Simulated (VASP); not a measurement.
HgS:

```
CELL_PARAMETERS angstrom
0.00000 2.92585 2.92585
2.92585 0.00000 2.92585
2.92585 2.92585 0.00000
ATOMIC_POSITIONS crystal
Hg 0.00000 0.00000 0.00000
S 0.75000 0.75000 0.75000
```

Measurements of this composition are mostly on another form, of space group No. 152.

| Item | Value |
| --- | --- |
| Program | VASP 6.6.1 |
| Task | relaxation of cell and atoms |
| Functional | PBE |
| Dispersion | rVV10 |
| Potentials or basis | VASP PAW PBE potentials, release 64 (Hg, S) |
| Cutoff | 600 eV |
| k mesh | 8 × 8 × 8 |
| Occupations | fermi-dirac, width 0.05 eV |
| Spin | no spin polarisation |

At the start: pressure 3.5 GPa; volume 25.05 Å³/atom.

How do energy, volume and symmetry change on relaxing?

Over 3 steps the energy falls by 14.7 meV/atom and the volume is 26.47 Å³/atom (+5.7 %); space group F-43m (No. 216, to 0.05 Å).

Step by step:
| step | energy change (eV) | largest force (eV/Å) | pressure (GPa) | volume (Å³) |
| --- | --- | --- | --- | --- |
| 1 | 0.0000 | 0.0000 | 3.49 | 50.09 |
| 2 | -0.0249 | 0.0000 | -1.16 | 54.16 |
| 3 | -0.0293 | 0.0000 | 0.05 | 52.94 |

Final structure:
```cif
data_structure
_symmetry_space_group_name_H-M 'P 1'
_symmetry_Int_Tables_number 1
_cell_length_a 4.2148
_cell_length_b 4.2148
_cell_length_c 4.2148
_cell_angle_alpha 60.000
_cell_angle_beta 60.000
_cell_angle_gamma 60.000
_cell_volume 52.94
loop_
_atom_site_label
_atom_site_type_symbol
_atom_site_fract_x
_atom_site_fract_y
_atom_site_fract_z
_atom_site_occupancy
Hg1 Hg 0.00000 0.00000 0.00000 1
S1 S 0.75000 0.75000 0.75000 1
```

Caveat: pairwise dispersion overbinds metals, which lowers pressure and volume.

Time and hardware: the VASP run behind this (2 atoms in its input) took 3.2 min of wall time on one MPI rank of Intel Xeon Platinum 8488C (Sapphire Rapids). The command was `mpirun -np 1 vasp_std > vasp.out`. The host was shared with other jobs.
